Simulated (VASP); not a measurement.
## CaIn: single point with PBE

Crystal: CaIn.

```xyz
2
Lattice="3.8434 0.0000 0.0000 0.0000 3.8434 0.0000 0.0000 0.0000 3.8434" Properties=species:S:1:pos:R:3 pbc="T T T"
Ca    0.0000    0.0000    0.0000
In    1.9217    1.9217    1.9217
```

The cell comes from a database or a generator and needn't be the stable form of this composition.

- Program: VASP 6.6.1
- Task: single point
- Functional: PBE
- Potentials or basis: VASP PAW PBE potentials, release 64 (Ca_sv, In_d)
- Cutoff: 520 eV
- k mesh: 6 × 6 × 6
- Occupations: gaussian, width 0.1 eV
- Spin: no spin polarisation

```yaml
Pressure: 0.6 GPa
Band_gap_on_the_k_mesh: none (metal or under the smearing width)
```

Levels at points of the mesh, in eV from the Fermi level:
| k point | band 8 | band 9 | band 10 | band 11 | band 12 | band 13 | band 14 | band 15 |
| --- | --- | --- | --- | --- | --- | --- | --- | --- |
| (0.00, 0.00, 0.00) | -14.51 | -14.51 | -7.64 | 0.97 | 0.97 | 2.75 | 2.75 | 2.75 |
| (0.50, 0.00, 0.00) | -14.50 | -14.48 | -5.76 | -3.56 | 1.48 | 1.53 | 1.53 | 3.95 |
| (0.50, 0.50, 0.00) | -14.53 | -14.42 | -4.79 | -1.57 | -1.57 | 0.46 | 2.96 | 2.96 |
| (0.50, 0.50, 0.50) | -14.42 | -14.42 | -2.70 | -1.59 | -1.59 | -1.59 | 3.23 | 3.23 |

It took 14 s on 1 thread of Intel(R) Xeon(R) Platinum 8488C (Sapphire Rapids), on a shared host, peak memory 0.17 GiB.
